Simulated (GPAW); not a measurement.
**AsP in GPAW: convergence with k mesh**

The system is AsP.

```
CELL_PARAMETERS angstrom
1.84263 1.06384 3.32627
-1.84263 1.06384 3.32627
0.00000 -2.12769 3.32627
ATOMIC_POSITIONS crystal
As 0.77252 0.77252 0.77252
P 0.22748 0.22748 0.22748
```

The cell comes from a database or a generator and needn't be the stable form of this composition.

| Item | Value |
| --- | --- |
| Program | GPAW 26.7.0 |
| Task | convergence study |
| Functional | PBE |
| Potentials or basis | GPAW PAW data sets (gpaw-data 1.2.1) |
| Cutoff | 600 eV |
| Basis | pw |
| k mesh | 2 × 2 × 2 |
| Occupations | fermi-dirac, width 0.05 eV |
| Spin | no spin polarisation |

These are the settings of the first run; the series varies k mesh, with any setting tied to it.

Hardware: 1 thread of Arm Neoverse V2, on a shared host.

```csv
k mesh,"energy less the tightest run, at zero smearing (meV/atom)",pressure (GPa),largest force (eV/Å),gap on the mesh (eV),SCF cycles,CPU time (s),peak memory (GiB)
2 × 2 × 2,1049.65,12.68,2.147,0.078,11,2.8,0.13
3 × 3 × 3,-52.57,1.51,0.481,1.264,9,3.1,0.14
4 × 4 × 4,-33.93,0.13,0.355,0.166,10,5.2,0.14
5 × 5 × 5,-25.28,-0.23,0.198,0.328,9,6.5,0.14
6 × 6 × 6,-15.99,-0.13,0.110,0.000,9,9.9,0.15
7 × 7 × 7,-9.98,-0.12,0.033,0.235,9,13,0.16
8 × 8 × 8,-4.93,-0.16,0.012,0.000,9,18,0.17
10 × 10 × 10,-1.56,-0.14,0.019,0.000,9,32,0.2
12 × 12 × 12,0.00,-0.15,0.023,0.000,9,51,0.24
```

Against the tightest run, the pressure stays within 0.1 GPa from 5 × 5 × 5 on; the largest force stays within 0.005 eV/Å from 10 × 10 × 10 on; the gap on the mesh stays within 0.01 eV from 8 × 8 × 8 on. Not settled before the last step: the energy (to 1 meV/atom). Meshes of other sizes hit other points, so gaps and Fermi surfaces needn't settle smoothly. The tightest run that finished is the yardstick and may itself not be fully converged.
